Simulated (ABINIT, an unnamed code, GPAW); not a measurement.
# The equilibrium volume of SiOs

It takes space group Pm-3m (No. 221, cubic). Conventional cell: a = 2.938 Å, b = 2.938 Å, c = 2.938 Å, α = 90.00°, β = 90.00°, γ = 90.00°. Around Os (site symmetry m-3m) lie 8 Si at 2.54 Å. Si (site symmetry m-3m) has 8 Os at 2.54 Å as nearest neighbours.

The cell comes from a database or a generator and needn't be the stable form of this composition.

| rung | level | program and potentials | cutoff (eV) | k mesh | smearing | task | core time | chip | equilibrium volume (Å³/atom) | notes |
| --- | --- | --- | --- | --- | --- | --- | --- | --- | --- | --- |
| GGA | PBEsol | unnamed code, all-electron LAPW, scalar-relativistic | - | 9 × 9 × 9 | fermi-dirac 0.05 | relaxation of cell and atoms | 8.2 s | AMD EPYC 9B45 Zen 5 | 12.64 | - |
| LDA | LDA | unnamed code, all-electron LAPW, scalar-relativistic | - | 9 × 9 × 9 | fermi-dirac 0.05 | relaxation of cell and atoms | 10 s | AMD EPYC 9B45 Zen 5 | 12.44 | - |
| GGA | BLYP | unnamed code, all-electron LAPW, scalar-relativistic | - | 9 × 9 × 9 | fermi-dirac 0.05 | relaxation of cell and atoms | 11 s | AMD EPYC 9B45 Zen 5 | 13.55 | - |
| meta-GGA + dispersion | r2SCAN+rVV10 | unnamed code, PAW datasets made for the crystal | - | 9 × 9 × 9 | fermi-dirac 0.05 | relaxation of cell and atoms | 23 s | Intel Xeon Platinum 8488C Sapphire Rapids | 12.60 | - |
| GGA | PBEsol | ABINIT, PseudoDojo NC SR PBEsol v0.4.1 standard | 1007 | 7 × 7 × 7 | fermi-dirac 0.05 | relaxation of cell and atoms | - | Arm Neoverse V2 | 12.66 | - |
| GGA + dispersion | PBEsol+D4 | GPAW, PAW data sets generated for this functional | 600 | 9 × 9 × 9 | gaussian 0.05 | equation of state | - | Arm Neoverse V1 | 12.48 | - |
| GGA + dispersion | PBEsol+D4 | unnamed code, all-electron LAPW, scalar-relativistic | - | 9 × 9 × 9 | gaussian 0.05 | equation of state | 2.1 min | Intel Xeon Skylake/Cascade Lake | 12.47 | - |

Times are single runs on shared hosts and different chips, so they are rough; meshes, cutoffs and the tasks' sizes weigh on the time. All rows: no spin polarisation. Smearing widths are in eV. For a metal such meshes aren't converged. Meshes differ between rows, which moves values too. Meshes are those of the run's cell of 2 atoms unless a note names another. Relaxations start from the cell shown or near it and stop with a little pressure left. Runs on faulty files, with rough fits or with known faults for this quantity aren't shown. PBE isn't shown for this crystal. No row holds spin-orbit coupling.

By rung: LDA 12.44; GGA 12.64 to 13.55; GGA + dispersion 12.47 to 12.48; meta-GGA + dispersion 12.60 (Å³/atom).
